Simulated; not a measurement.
# SnSb: the cost of one run

Method: DFT PBE, with the methods named in each step.

## Step 1: Starting point

It takes space group Fm-3m (No. 225, cubic). The conventional cell has a = 6.130 Å, b = 6.130 Å, c = 6.130 Å, α = 90.00°, β = 90.00°, γ = 90.00°. Sn (site symmetry m-3m) has 6 Sb at 3.06 Å as nearest neighbours. Sb (site symmetry m-3m) is surrounded by 6 Sn at 3.06 Å.

As a file:

```cif
data_structure
_symmetry_space_group_name_H-M 'P 1'
_symmetry_Int_Tables_number 1
_cell_length_a 4.3346
_cell_length_b 4.3346
_cell_length_c 4.3346
_cell_angle_alpha 60.000
_cell_angle_beta 60.000
_cell_angle_gamma 60.000
_cell_volume 57.59
loop_
_atom_site_label
_atom_site_type_symbol
_atom_site_fract_x
_atom_site_fract_y
_atom_site_fract_z
_atom_site_occupancy
Sn1 Sn 0.00000 0.00000 0.00000 1
Sb1 Sb 0.50000 0.50000 0.50000 1
```

Atoms are numbered in the order of the input: Sn1, Sb2.

## Step 2: Cell and atoms relaxed, PAW

File input.yaml:

```yaml
crystal:
  lattice:
    - [0.0, 3.065, 3.065]
    - [3.065, 0.0, 3.065]
    - [3.065, 3.065, 0.0]
  atoms:
    - { symbol: Sn, position: [0.0, 0.0, 0.0] }
    - { symbol: Sb, position: [0.5, 0.5, 0.5] }
kpoints:
  mp_grid: { grid: [12, 12, 12] }
scf:
  occupations: { method: fermi_dirac, width: 0.05 }
hamiltonian:
  xc: pbe
  pseudopotentials: { kind: paw }
output:
  forces: true
  stress: true
relax:
  f_tol: 0.005
  max_steps: 50
  cell: {}
```

Started as:

```console
dft run input.yaml --threads 1 --pin off --max-ram 2048MiB --backend cpu --events-out ev --progress --plain --runs-dir out
```

Q: Estimate wall time and peak memory on 1 thread of Arm Neoverse V1, shared host.

About 15 s, with a peak of 0.38 GiB.
